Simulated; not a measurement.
Polymorphs and borrowed structures of AlN

AlN was placed in 15 structures, taken from a database of computed structures, borrowed from other compounds or built from prototypes, and relaxed with PBEsol and then r2SCAN+rVV10 in a plane-wave code, symmetry kept. Energies are static, from a final single point; gaps are the least over its mesh and special points. Computed values for non-magnetic cells; some structures come from databases, others from prototypes and may be hypothetical.

```tsv
start	ends in	volume (Å³/atom)	energy, r2SCAN+rVV10 (meV/atom)	gap, r2SCAN+rVV10 (eV)	shaken (PBEsol)
NiAs type	P6_3/mmc	8.38	321	5.69	returns (16 atoms)
database cell P6_3mc (4 atoms)	P6_3mc	10.37	0	4.87	returns (16 atoms)
4H polytype	P6_3mc	10.38	13	4.63	returns (16 atoms)
h-MgO type	P6_3/mmc	9.67	107	4.01	returns (16 atoms)
TlCl type (No. 63)	Cmcm	10.32	477	3.35	falls 321 meV
wurtzite	P6_3mc	10.37	0	4.87	returns (16 atoms)
rocksalt	Fm-3m	8.20	147	5.54	returns (16 atoms)
GeS type (No. 62)	Fm-3m	8.20	147	5.54	returns (16 atoms)
database cell F-43m (2 atoms)	F-43m	10.39	24	3.90	returns (16 atoms)
LiH type (No. 225)	Fm-3m	8.20	147	5.54	returns (16 atoms)
CsCl type	Pm-3m	8.61	1884	metal	falls 1558 meV
zincblende	F-43m	10.39	24	3.90	returns (16 atoms)
FeSi type (No. 198)	Fm-3m	8.20	147	5.54	returns (16 atoms)
CdTe type (No. 36)	P6_3mc	10.37	0	4.87	returns (16 atoms)
CsCl type (No. 221)	Pm-3m	8.61	1884	metal	falls 1392 meV
```
Energies count from the lowest cell; the last column tells what a randomly displaced small cell does when relaxed without symmetry, which tests only the distortions that fit it.

Of the symmetric cells the lowest is the one started from database cell P6_3mc (4 atoms), which ends in P6_3mc (No. 186), 13 meV an atom below the next (4H polytype). Other structures, not tried here, could lie lower.

The start from CdTe type (No. 36), wurtzite relaxes into the same structure as database cell P6_3mc (4 atoms). The start from database cell F-43m (2 atoms) relaxes into the same structure as zincblende. The start from rocksalt, FeSi type (No. 198), GeS type (No. 62) relaxes into the same structure as LiH type (No. 225). The start from CsCl type (No. 221) relaxes into the same structure as CsCl type. The falls are PBEsol's, in meV an atom on the shaken cell's own mesh; a cell that falls isn't a minimum, and its place in the table may change once it distorts.

The cells in order of energy (the first three):
- database cell P6_3mc (4 atoms): P6_3mc, 10.37 Å³ an atom. Al has 4 N at 1.89–1.90 Å; N has 4 Al at 1.89–1.90 Å.
- 4H polytype: P6_3mc, 10.38 Å³ an atom. Al has 4 N at 1.89–1.90 Å; Al has 4 N at 1.89 Å; N has 4 Al at 1.89–1.90 Å; N has 4 Al at 1.89 Å.
- zincblende: F-43m, 10.39 Å³ an atom. Around Al lie 4 N at 1.89 Å; around N lie 4 Al at 1.89 Å.

The lowest symmetric cell:
```
Al N
1.0
     3.10327    0.00000    0.00000
    -1.55163    2.68751    0.00000
     0.00000    0.00000    4.97214
Al N
2 2
Direct
  0.66667 0.33333 0.49917
  0.33333 0.66667 0.99917
  0.66667 0.33333 0.88083
  0.33333 0.66667 0.38083
```

Wall times: r2SCAN+rVV10 single point (15 runs, 2 to 8 atoms), 1.4 to 15 s each on 2 threads; r2SCAN+rVV10 relaxation (15 runs, 2 to 8 atoms), 2.9 to 35 s each on 2 threads; PBEsol relaxation (30 runs, 2 to 16 atoms), 1.1 s to 2.1 min each on 2 threads, plus one NVIDIA H100 GPU for 15 of the runs. They ran on 2 threads of AMD EPYC 7R13 (Zen 3), plus one NVIDIA H100 GPU for 15 of the runs. Each time covers all that its run computed. The hosts were shared with other jobs. The program was a development build.
